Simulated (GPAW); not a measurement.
A run of GPAW 26.7.0 is set up as follows.

The input run.py:

```python
from ase.calculators.mixing import SumCalculator
from ase.filters import FrechetCellFilter
from ase.io import write
from ase.optimize import FIRE
from ase.spacegroup import crystal
from dftd4.ase import DFTD4
from gpaw import GPAW, PW

# Mg 1a
# B 2d
atoms = crystal(['Mg', 'B'],
                basis=[[0.0, 0.0, 0.0],
                       [0.6666666667, 0.3333333333, 0.5]],
                spacegroup=191, setting=1,  # P6/mmm
                cellpar=[3.085, 3.085, 3.523, 90.0, 90.0, 120.0],
                primitive_cell=True)

calc = GPAW(mode=PW(800),
            xc='RPBE',
            kpts={'size': (7, 7, 5), 'gamma': True},
            occupations={'name': 'fermi-dirac', 'width': 0.05},
            nbands=17,
            convergence={'density': 1e-05, 'energy': 1e-05},
            maxiter=150,
            txt='gpaw.txt')
atoms.calc = SumCalculator([calc, DFTD4(method='rpbe')])
opt = FIRE(FrechetCellFilter(atoms), trajectory='relax.traj', logfile='-')
done = opt.run(fmax=0.05, steps=60)
calc.write('gs.gpw')
write('result.traj', atoms)
print('Converged:', done)
print('Cell:', atoms.cell.cellpar().round(4))
print('Volume:', round(atoms.get_volume(), 4))
print(atoms.get_scaled_positions().round(5))
```

Potentials or basis: the program's PAW data sets (release 1.2.1) made for this functional, pw.

Command:

```sh
$ OMP_NUM_THREADS=1 python run.py
```

Predict the relaxed volume.

9.23 Å³/atom.

What does it give for the band gap on the k mesh?

None (metal or under the smearing width).

What does it give for the relaxed cell?

a = 3.049 Å, b = 3.049 Å, c = 3.440 Å, α = 90.00°, β = 90.00°, γ = 120.00°.

Estimate the dispersion energy per atom.

-0.494 eV.

Stress tensor (GPa, compression positive):
```
 0.03  0.00  0.00
 0.00  0.03  0.00
 0.00  0.00 -0.83
```

Caveat: the real-space grid changes only in steps as the cell moves; pairwise dispersion overbinds metals, which lowers pressure and volume.

Cost: the RPBE+D4 cell relaxation behind this (3 atoms in its input) took 93 s of wall time on one thread of AMD EPYC 9R45 (Zen 5). The host was shared with other jobs.
